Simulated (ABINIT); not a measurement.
Runs of ABINIT 10.8.3 (patched build) on SiO2. It takes space group P3_221 (No. 154, trigonal). The conventional cell has a = 4.917 Å, b = 4.917 Å, c = 5.432 Å, α = 90.00°, β = 90.00°, γ = 120.00°. Around Si (site symmetry 2) lie 4 O at 1.61 to 1.62 Å. Around O (site symmetry 1) lie 2 Si at 1.61 to 1.62 Å. The cell comes from a database or a generator and needn't be the stable form of this composition.

| task | level | potentials or basis | cell | k mesh | cutoff (eV) | fine-grid cutoff | cell freedom (optcell) | cutoff smearing ecutsm (Ha) | optimiser (ionmov) | force stop (Ha/bohr) | gap on the mesh (eV) | pressure (GPa) | relaxed volume (Å³/atom) | largest force (eV/Å) |
| --- | --- | --- | --- | --- | --- | --- | --- | --- | --- | --- | --- | --- | --- | --- |
| band structure | LDA | JTH PAW LDA v2.0 | as given | 6 × 6 × 5 | 626 | 1224.51 eV | - | - | - | - | 5.68 | -3.2 | - | 0.15 |
| band structure | r2SCAN | JTH PAW PBE v2.0 | as given | 4 × 4 × 3 | 762 | 1360.57 eV | - | - | - | - | 6.62 | - | - | 0.13 |
| single point | PBE | JTH PAW PBE v2.0 | as given | 6 × 6 × 5 | 626 | 1224.51 eV | - | - | - | - | (a) | 3.6 | - | (c) |
| relaxation of cell and atoms | LDA | JTH PAW LDA v2.0 | relaxed | 4 × 4 × 4 | 626 | 1224.51 eV | 2 | 0.5 | 2 | 5e-05 | (b) | 0.0 | 12.28 | - |
| relaxation of cell and atoms | PBEsol | JTH PAW PBE v2.0 | relaxed | 5 × 5 × 4 | 626 | 1224.51 eV | 2 | 0.5 | 22 | 0.0002 | 5.75 | 0.0 | 12.88 | 0.01 |

Alike in all rows: no spin polarisation; smearing fermi-dirac 0.05 eV.

Estimate the missing entries.

(a) 5.93; (b) 5.85; (c) 0.14.

Caveats: the PAW data sets were made with another functional, which shifts forces and pressure a little (some runs); an odd mesh through Γ misses points on the zone boundary, where band edges often lie (some runs).

Not every run made on this cell is shown here.

Wall time of the runs with 9 atoms in the input: PBE single point, 2.9 min on one thread; LDA band structure, 8.4 min on one thread; PBEsol cell relaxation, 11 min on 4 MPI ranks; LDA cell relaxation, 19 min on one thread; r2SCAN band structure, 37 min on one thread. They ran on various Arm Neoverse and Intel Xeon processors. Launch command of the longest: `abinit run.abi > log 2>&1`. The times give a sense of scale, and aren't a controlled comparison. The hosts were shared with other jobs, which can slow a run.
